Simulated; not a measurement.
**PbF4: a single-point run**

The task is a single-point run on PbF4. The structure is shown as the input types it.

Method: density functional or hybrid calculation with the settings of its input, plane waves (as first typed).

### 1 The starting structure

The structure is tetragonal, space group I4/mmm (No. 139). The conventional cell has a = 4.276 Å, b = 4.276 Å, c = 7.719 Å, α = 90.00°, β = 90.00°, γ = 90.00°. Pb (site symmetry 4/mmm) has 6 F at 1.97 to 2.14 Å as nearest neighbours. F (site symmetry 4mm) is surrounded by 1 Pb at 1.97 Å. Around F (site symmetry mmm) lie 2 Pb at 2.14 Å.

Structure file:

```
Pb F
1.0
    -2.13804    2.13804    3.85963
     2.13804   -2.13804    3.85963
     2.13804    2.13804   -3.85963
Pb F
1 4
Direct
  0.00000 0.00000 0.00000
  0.25547 0.25547 0.00000
  0.74453 0.74453 0.00000
  0.50000 0.00000 0.50000
  0.00000 0.50000 0.50000
```

### 2 The calculation

File input.yaml:

```yaml
crystal:
  lattice:
    - [-2.1380445011, 2.1380445011, 3.8596272565]
    - [2.1380445011, -2.1380445011, 3.8596272565]
    - [2.1380445011, 2.1380445011, -3.8596272565]
  atoms:
    - { symbol: Pb, position: [0.0, 0.0, 0.0] }
    - { symbol: F, position: [0.2554685458, 0.2554685458, 0.0] }
    - { symbol: F, position: [0.7445314542, 0.7445314542, 0.0] }
    - { symbol: F, position: [0.5, 0.0, 0.5] }
    - { symbol: F, position: [0.0, 0.5, 0.5] }
kpoints:
  mp_grid: { grid: [6, 6, 6] }
hamiltonian:
  xc: r2scan
scf:
  occupations: { method: cold, width: 4 }
  n_extra_bands: 5
output:
  forces: true
  stress: true
  eigenvalues: true
```

The run is started by

```console
dft run input.yaml --threads 4 --pin off --max-ram 4608MiB --backend cpu --events-out ev --progress --plain --runs-dir out
```

Q: Will this input give a usable result? If not, why, and what should change?

The program finished normally. Convergence says nothing about whether the input makes sense.

The suspect setting: scf.occupations.method is cold; scf.occupations.width is 4. Occupations are smeared over electronvolts, wider than many features of the bands.

To check: delete scf.occupations.width (the default then holds) and set scf.occupations.method to fixed.

Of two timed runs behind this (inputs of 5 atoms), the shorter took 5 s of wall time and the longer 6 s, on 4 threads of Arm Neoverse N1. Of these: r2SCAN single point, 6 s. The hosts were shared, and the program was a development build.
